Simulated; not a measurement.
A plane-wave DFT run (scalar-relativistic PAW potentials unless the input names others): input and command.

```yaml
crystal:
  lattice:
    - [4.626203515, 4.626203515, -4.626203515]
    - [-4.626203515, -4.626203515, -4.626203515]
    - [-4.626203515, 4.626203515, 4.626203515]
  atoms:
    - { symbol: Li, position: [0.2522450877, 0.0031759786, 0.0] }
    - { symbol: Li, position: [0.5031759786, 0.7522450877, 0.0] }
    - { symbol: Li, position: [0.7346643655, 0.4999308927, 0.0] }
    - { symbol: Li, position: [0.748949339, -0.0031669995, 0.4967247776] }
    - { symbol: Li, position: [-0.0001082229, 0.0031669995, 0.2521163386] }
    - { symbol: Li, position: [0.2653356345, 0.7653356345, 0.2652665272] }
    - { symbol: Li, position: [0.5031669995, 0.4998917771, 0.2521163386] }
    - { symbol: Li, position: [0.7477549123, 0.2477549123, 0.2509308909] }
    - { symbol: Li, position: [-6.91073e-05, 0.2346643655, 0.0] }
    - { symbol: Li, position: [0.4968240214, -0.0031759786, 0.7490691091] }
    - { symbol: Li, position: [0.7477754386, 0.751050661, 0.7478836614] }
    - { symbol: Li, position: [0.0001082229, 0.7522245614, 0.5032752224] }
    - { symbol: Li, position: [0.2522245614, 0.5001082229, 0.5032752224] }
    - { symbol: Li, position: [0.4968330005, 0.248949339, 0.4967247776] }
    - { symbol: Li, position: [6.91073e-05, 0.5000691073, 0.7347334728] }
    - { symbol: Li, position: [0.251050661, 0.2477754386, 0.7478836614] }
    - { symbol: Li, position: [0.2653356345, 0.5000691073, 0.0] }
    - { symbol: Li, position: [0.4968240214, 0.2477549123, 0.0] }
    - { symbol: Li, position: [0.7477549123, -0.0031759786, 0.0] }
    - { symbol: Li, position: [0.7477754386, 0.4998917771, 0.4967247776] }
    - { symbol: Li, position: [-6.91073e-05, 0.4999308927, 0.2652665272] }
    - { symbol: Li, position: [0.2522245614, 0.248949339, 0.2521163386] }
    - { symbol: Li, position: [0.5031759786, 0.0031759786, 0.2509308909] }
    - { symbol: Li, position: [0.748949339, 0.7522245614, 0.2521163386] }
    - { symbol: Li, position: [6.91073e-05, 0.7653356345, 0.0] }
    - { symbol: Li, position: [0.4968330005, 0.5001082229, 0.7478836614] }
    - { symbol: Li, position: [0.7346643655, 0.2346643655, 0.7347334728] }
    - { symbol: Li, position: [-0.0001082229, 0.2477754386, 0.4967247776] }
    - { symbol: Li, position: [0.251050661, 0.0031669995, 0.5032752224] }
    - { symbol: Li, position: [0.5031669995, 0.751050661, 0.5032752224] }
    - { symbol: Li, position: [0.0001082229, -0.0031669995, 0.7478836614] }
    - { symbol: Li, position: [0.2522450877, 0.7522450877, 0.7490691091] }
    - { symbol: O, position: [0.2501145989, 0.0, 0.7501145989] }
    - { symbol: O, position: [0.5, 0.7501145989, 0.7501145989] }
    - { symbol: O, position: [0.7482618955, 0.5, 0.7482618955] }
    - { symbol: O, position: [0.7498854011, 0.0, 0.2498854011] }
    - { symbol: O, position: [0.0, 1.0, 0.0] }
    - { symbol: O, position: [0.2516542194, 0.7516542194, 0.0] }
    - { symbol: O, position: [0.5, 0.5, 0.0] }
    - { symbol: O, position: [0.7483457806, 0.2483457806, 0.0] }
    - { symbol: O, position: [0.0, 0.2482618955, 0.7482618955] }
    - { symbol: O, position: [0.5, 0.0, 0.5] }
    - { symbol: O, position: [0.75, 0.75, 0.5] }
    - { symbol: O, position: [0.0, 0.7517381045, 0.2517381045] }
    - { symbol: O, position: [0.2517381045, 0.5, 0.2517381045] }
    - { symbol: O, position: [0.5, 0.2498854011, 0.2498854011] }
    - { symbol: O, position: [0.0, 0.5, 0.5] }
    - { symbol: O, position: [0.25, 0.25, 0.5] }
    - { symbol: B, position: [0.0, 0.5, 0.0] }
  host:
    lattice:
      - [0.0, 2.3131017575, 2.3131017575]
      - [2.3131017575, 0.0, 2.3131017575]
      - [2.3131017575, 2.3131017575, 0.0]
    atoms:
      - { symbol: Li, position: [0.75, 0.75, 0.75] }
      - { symbol: Li, position: [0.25, 0.25, 0.25] }
      - { symbol: O, position: [0.0, 0.0, 0.0] }
total_charge: 1
basis:
  ecutwfc: 30
  xc_grid: 2
kpoints:
  mp_grid: { grid: [2, 2, 2], shift: [0.5, 0.5, 0.5] }
hamiltonian:
  xc: pbe
scf:
  occupations: { method: gaussian, width: 0.01 }
  max_iter: 75
output:
  forces: true
  eigenvalues: true
```

```bash
dft run input.yaml --threads 4 --pin off --max-ram 6144MiB --backend cpu --events-out ev --progress --plain --runs-dir out
```

Abridged log:
```
Basis set: ecut = 30 eV, 141 PW (Γ), exchange–correlation on 30×30×30 points (8 copies of the dense FFT grid, shifted against one another)
Bands: 144, of which v1, the nominal top of the filled ones, is band 97 counted from 1 (96 counted from 0)
Symmetry: 16 space group operations
k-points: 3 of 8
SCF iter   1: F=—  HF=-13473.211340 eV  |F-HF|=—  |Δ(HF+E_count)|=         —  Δρ=7.53e-1  dr2=2.02e3  ethr=1.77e-3  ⟨swp⟩=1.0  Hψ=440  notcnv=0
SCF iter   2: F=—  HF=-12493.569647 eV  |F-HF|=—  |Δ(HF+E_count)|=    9.80e2  Δρ=4.64e-1  dr2=7.84e2  ethr=1.77e-3  ⟨swp⟩=1.0  Hψ=440  notcnv=0
SCF iter   3: F=—  HF=-11889.652922 eV  |F-HF|=—  |Δ(HF+E_count)|=    6.04e2  Δρ=3.57e-2  dr2=7.09e0  ethr=1.77e-3  ⟨swp⟩=1.0  Hψ=440  notcnv=0
SCF iter   4: F=—  HF=-11885.481783 eV  |F-HF|=—  |Δ(HF+E_count)|=    4.17e0  Δρ=6.25e-3  dr2=9.45e-2  ethr=1.77e-3  ⟨swp⟩=1.0  Hψ=440  notcnv=0
SCF iter   5: F=—  HF=-11885.455144 eV  |F-HF|=—  |Δ(HF+E_count)|=   2.66e-2  Δρ=1.07e-3  dr2=4.27e-3  ethr=4.87e-5  ⟨swp⟩=1.0  Hψ=390  notcnv=0
SCF iter   6: F=—  HF=-11885.453018 eV  |F-HF|=—  |Δ(HF+E_count)|=   2.13e-3  Δρ=6.49e-5  dr2=1.80e-5  ethr=2.20e-6  ⟨swp⟩=1.0  Hψ=306  notcnv=0
SCF iter   7: F=—  HF=-11885.456825 eV  |F-HF|=—  |Δ(HF+E_count)|=   3.81e-3  Δρ=1.16e-5  dr2=1.65e-6  ethr=9.28e-9  ⟨swp⟩=2.0  Hψ=563  notcnv=0
SCF iter   8: F=-11885.456824 eV  HF=-11885.456824 eV  |F-HF|=3.87e-8  |Δ(HF+E_count)|=   5.63e-7  Δρ=3.14e-6  dr2=5.95e-8  ethr=5.15e-11  ⟨swp⟩=1.3  Hψ=975  notcnv=0
SCF 1 converged in 8 iterations: F = -11885.456824 eV  dr2 = 5.95e-8
SCF converged after 8 iterations
Free energy (F): -11885.456824 eV
Harris-Foulkes:  -11885.456824 eV  (|F-HF|=3.87e-8)
Internal energy: -11885.456824 eV  (E = F + TS)
E sigma→0 (E₀):  -11885.456824 eV
Fermi energy:    14.803769 eV
--- Forces (eV/Å), atoms counted from 1 ---
  atom   1  Li     0.17851481     0.17851481     0.89145276
  atom   2  Li    -0.17851481    -0.17851481     0.89145276
  atom   3  Li     3.90438043     3.90438043    -3.94103802
  atom   4  Li    -0.83064732     0.21731641    -0.18057067
  atom   5  Li     0.83064732     0.21731641     0.18057067
  atom   6  Li     3.90438043    -3.90438043     3.94103802
  atom   7  Li    -0.21731641    -0.83064732     0.18057067
  atom   8  Li     0.17851481    -0.17851481    -0.89145276
  atom   9  Li    -3.90438043    -3.90438043    -3.94103802
  atom  10  Li    -0.17851481     0.17851481    -0.89145276
  atom  11  Li     0.21731641     0.83064732     0.18057067
  atom  12  Li     0.83064732    -0.21731641    -0.18057067
  atom  13  Li     0.21731641    -0.83064732    -0.18057067
  atom  14  Li    -0.21731641     0.83064732    -0.18057067
  atom  15  Li    -3.90438043     3.90438043     3.94103802
  atom  16  Li    -0.83064732    -0.21731641     0.18057067
  atom  17  Li    -3.90438043    -3.90438043     3.94103802
  atom  18  Li     0.17851481     0.17851481    -0.89145276
  atom  19  Li    -0.17851481    -0.17851481    -0.89145276
  atom  20  Li    -0.21731641     0.83064732     0.18057067
  atom  21  Li     3.90438043    -3.90438043    -3.94103802
  atom  22  Li    -0.21731641    -0.83064732    -0.18057067
  atom  23  Li     0.17851481    -0.17851481     0.89145276
  atom  24  Li     0.83064732     0.21731641    -0.18057067
  atom  25  Li     3.90438043     3.90438043     3.94103802
  atom  26  Li     0.21731641     0.83064732    -0.18057067
  atom  27  Li    -3.90438043     3.90438043    -3.94103802
  atom  28  Li    -0.83064732     0.21731641     0.18057067
  atom  29  Li     0.83064732    -0.21731641     0.18057067
  atom  30  Li     0.21731641    -0.83064732     0.18057067
  atom  31  Li    -0.83064732    -0.21731641    -0.18057067
  atom  32  Li    -0.17851481     0.17851481     0.89145276
  atom  33  O      0.00000000    -0.04239698     0.00000000
  atom  34  O      0.04239698     0.00000000     0.00000000
  atom  35  O      0.00000000     4.88089498     0.00000000
  atom  36  O      0.00000000     0.04239698     0.00000000
  atom  37  O      0.00000000     0.00000000     0.00000000
  atom  38  O      0.00000000     0.00000000     4.82901770
  atom  39  O      0.00000000     0.00000000     0.00000000
  atom  40  O      0.00000000     0.00000000    -4.82901770
  atom  41  O     -4.88089498     0.00000000     0.00000000
  atom  42  O      0.00000000     0.00000000     0.00000000
  atom  43  O      0.00000000     0.00000000     0.00000000
  atom  44  O      4.88089498     0.00000000     0.00000000
  atom  45  O      0.00000000    -4.88089498     0.00000000
  atom  46  O     -0.04239698     0.00000000     0.00000000
  atom  47  O      0.00000000     0.00000000     0.00000000
  atom  48  O      0.00000000     0.00000000     0.00000000
  atom  49  B      0.00000000     0.00000000     0.00000000
```

Question: What should be changed?

Answer: The fault is a cutoff far too low (basis.ecutwfc: 420 → 30, the first being the value of the sound run). Setting it back cures it. The log, from which this was withheld above, says: «Warning: basis.ecutwfc = 30 eV is below the records' recommended 420 eV, and the density's cutoff is lower with it unless basis.ecutrho_ratio is high enough to keep the records' density cutoff: compare with a run at a higher cutoff» The run converged all the same, with an energy at zero smearing 80.6 eV/atom above the reference's, largest force 6.784 eV/Å, gap on the mesh 0.40 eV, so convergence alone doesn't show that an input is right. A reference run on usual settings, whose relaxation ended at this geometry, converged, and the end of its own relaxation has largest force 0.007 eV/Å, gap on the mesh 2.67 eV.

Time: 0.56 s on 4 threads of Arm Neoverse V2 (shared host), peak memory 0.29 GiB.